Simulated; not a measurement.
Rb2Sb4S7: ¹²³Sb NMR of the central transition

Cell: a Materials Project structure (computed, not necessarily an observed phase), taken as it stands.

Space group P-1 (No. 2); a = 7.8023, b = 9.6321, c = 11.5363 Å, α = 80.28°, β = 85.44°, γ = 77.11°.

| site | Wyckoff | site symmetry | x | y | z |
| --- | --- | --- | --- | --- | --- |
| Rb1 | 2i | 1 | 0.7333 | 0.3307 | 0.8879 |
| Rb2 | 2i | 1 | 0.5768 | 0.7342 | 0.4410 |
| Sb5 | 2i | 1 | 0.9721 | 0.9444 | 0.6590 |
| Sb6 | 2i | 1 | 0.8373 | 0.4357 | 0.1845 |
| Sb7 | 2i | 1 | 0.2709 | 0.1375 | 0.9528 |
| Sb8 | 2i | 1 | 0.4981 | 0.1878 | 0.2312 |
| S13 | 2i | 1 | 0.2003 | 0.8723 | 0.8451 |
| S14 | 2i | 1 | 0.3567 | 0.3283 | 0.0490 |
| S15 | 2i | 1 | 0.5506 | 0.4341 | 0.2866 |
| S16 | 2i | 1 | 0.7782 | 0.0120 | 0.4708 |
| S17 | 2i | 1 | 0.9778 | 0.6881 | 0.6483 |
| S19 | 2i | 1 | 0.5477 | 0.0672 | 0.8432 |
| S22 | 2i | 1 | 0.1351 | 0.3240 | 0.7774 |

One atom of each set is listed.

The numbers come from a DFT calculation (r2SCAN, plane waves and PAW, scalar-relativistic, 500 eV cutoff, Γ-centred 4×3×3 k-points, Fermi–Dirac smearing 0.02 eV).

¹²³Sb has I = 7/2 and Q = -692.0 mb (Pyykkö 2018); at 35.2 T its Larmor frequency is ν₀ = 195.5 MHz (from the bare nuclear moment; shielding lowers the observed one by a per cent or two). Only the quadrupole interaction is simulated: positions count from each site's isotropic chemical shift, and shift anisotropy, dipolar and J coupling are left out.

**Question.** Give C_Q, η, the quadrupolar product P_Q = |C_Q|(1 + η²/3)^½, the second-order isotropic shift and the breadth of the pattern (static powder) for each Sb site.

**Answer.** 

```tsv
site	first shell	C_Q (MHz)	η	P_Q (MHz)	δ_QIS (ppm)	breadth (kHz)
Sb5	4 S at 2.43–2.80 Å	410	0.46	425	-12048	16218
Sb6	3 S at 2.45–2.49 Å; also 1 S at 3.12 Å	430	0.14	432	-12434	14156
Sb7	3 S at 2.43–2.59 Å; also 2 S at 3.02–3.19 Å	429	0.24	433	-12525	15160
Sb8	3 S at 2.43–2.68 Å; also 1 S at 2.84 Å	449	0.35	458	-14027	18049
```

δ_QIS = −(ν_Q²/30ν₀²)[I(I+1) − 3/4](1 + η²/3) × 10⁶ ppm with ν_Q = 3|C_Q|/[2I(2I−1)]; it falls as 1/B₀² in ppm, and the breadth as 1/B₀ in kHz.

At Sb6 V_zz stands upright on the plane through its three neighbours (within 7°).

With ν_Q/ν₀ up to 0.16, terms beyond second order are no longer negligible.

Without spin–orbit coupling (the program notes it for Sb) the gradients can shift by some per cent, and by up to a factor of two, as the program warns. With these PAW files V_zz is typically within 2 to 3 % of all-electron values, but misses above 10 % occur on Sb.

The run behind this (26 atoms in its input) took 22 min of wall time on one thread of Arm Neoverse V1. Command: `dft run input.yaml --threads 1 --pin off --max-ram 3072MiB --backend cpu --events-out ev --progress --plain --runs-dir out`. The host was shared, and the program was a development build.
